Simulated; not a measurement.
CrB₂ (P6/mmm), DFT, PBE, all-electron LAPW, scalar-relativistic.

Command: `dft run input.yaml --threads 2 --pin off --max-ram 6144MiB --backend cpu --events-out ev --progress --plain --runs-dir out`

```yaml
crystal:
  lattice:
    - [2.97, 0.0, 0.0]
    - [-1.485, 2.5720954492, 0.0]
    - [0.0, 0.0, 3.07]
  atoms:
    - { symbol: Cr, position: [0.0, 0.0, 0.0], spin: 1.1 }
    - { symbol: B, position: [0.3333333333, 0.6666666667, 0.5] }
    - { symbol: B, position: [0.6666666667, 0.3333333333, 0.5] }
magnetization:
  spin_polarized: true
kpoints:
  mp_grid: { grid: [12, 12, 10] }
scf:
  occupations: { method: fermi_dirac, width: 0.05 }
  lower_state_search: "off"
hamiltonian:
  xc: pbe
  pseudopotentials: { kind: all_electron, lapw: { basis_error: 0.001 } }
output:
  forces: true
  stress: true
  eigenvalues: true
  eigenstates:
    nscf_kmesh: { grid: [12, 12, 10] }
    top_band: c28
    magnetocrystalline_anisotropy: {}
```

Output:

```
Error: hamiltonian.pseudopotentials.kind: all_electron, on LAPW, beside a feature not built for it (output.eigenstates.paw_projections: true / output.eigenstates.exchange_field: true / output.eigenstates.exchange_couplings / output.eigenstates.magnetocrystalline_anisotropy; output.eigenstates.magnetocrystalline_anisotropy) — this kind: all_electron run is on LAPW (the input types lapw, or this build lists no dataset of some species for it), which doesn't serve the settings named, or a reason given rules them out; change or remove each, or, where each species has a listed dataset, leave lapw and dirac_shells out and run without spin–orbit coupling, or set another kind (and leave the keys of all_electron out)
```

Question: What is wrong with this input?

Answer: The one-run force-theorem output is served on PAW, not on LAPW.

Time and hardware: the run behind this (3 atoms in its input) lasted 0.14 s of wall time on 2 threads of Arm Neoverse V2, with a peak memory of 0.065 GiB. The host was shared with other jobs. The program was a development build.
